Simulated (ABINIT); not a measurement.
Set up this calculation in ABINIT 10.8.3 (patched build), as the native input.

```
Task                                            : single point
Functional                                      : PBE
Potentials or basis                             : JTH PAW PBE v2.0
Cutoff                                          : 544 eV
k mesh                                          : 4 × 4 × 4
Occupations                                     : fermi-dirac, width 0.05 eV
Spin                                            : no spin polarisation
Fine-grid cutoff                                : 1088.46 eV
Exchange and correlation inside the PAW spheres : full angular mesh (pawxcdev 0, this build's default; the released program takes 1)
```

BaZn2As2:

```
CELL_PARAMETERS angstrom
-2.05379 2.05379 6.81097
2.05379 -2.05379 6.81097
2.05379 2.05379 -6.81097
ATOMIC_POSITIONS crystal
Ba 0.00000 0.00000 0.00000
As 0.36139 0.36139 0.00000
As 0.63861 0.63861 0.00000
Zn 0.25000 0.75000 0.50000
Zn 0.75000 0.25000 0.50000
```

The cell is a database's computed one.

One way to write it, as run:

run.abi

```
# Pseudopotentials
pp_dirpath "./"
pseudos "Ba.GGA_PBE-JTH.xml, As.GGA_PBE-JTH.xml, Zn.GGA_PBE-JTH.xml"

# Structure
acell 13.9923252764 13.9923252764 13.9923252764
rprim
    -0.2773729683     0.2773729683     0.9198524191
     0.2773729683    -0.2773729683     0.9198524191
     0.2773729683     0.2773729683    -0.9198524191
ntypat 3
znucl 56 33 30
natom 5
typat 1 2 2 3 3
xred
     0.0000000000     0.0000000000     0.0000000000
     0.3613891200     0.3613891200     0.0000000000
     0.6386108800     0.6386108800     0.0000000000
     0.2500000000     0.7500000000     0.5000000000
     0.7500000000     0.2500000000     0.5000000000

# Plane-wave basis
ecut 20.0
pawecutdg 40.0

# k points
kptopt 1
ngkpt 4 4 4
nshiftk 1
shiftk 0.0 0.0 0.0

# Exchange and correlation
ixc 11

# Bands and occupations
nband 39
occopt 3
tsmear 0.05 eV

# SCF cycle
nstep 100
tolvrs 1.0e-9

# Output
iomode 3
prtwf 0
prtden 0
prteig 0
prtebands 0
enunit 2
```

Potentials or basis: JTH PAW PBE v2.0.

Command:

```bash
$ abinit run.abi > log 2>&1
```

It gave:

```
Largest force                                         : 0.364 eV/Å
Band gap on the k mesh                                : none (metal or under the smearing width)
Valence electrons inside the program's atomic spheres : Ba 6.50; As 12.69; Zn 10.75
```

Caveat: the k mesh is coarse (spacing up to 0.54 Å⁻¹), so the values aren't converged; this set's barium file shifts pressures by 1.5 GPa and gaps by 0.1 eV against other sets.

Run time: 3.4 min on 1 thread of Arm Neoverse V1 (shared host), peak memory 0.33 GiB.
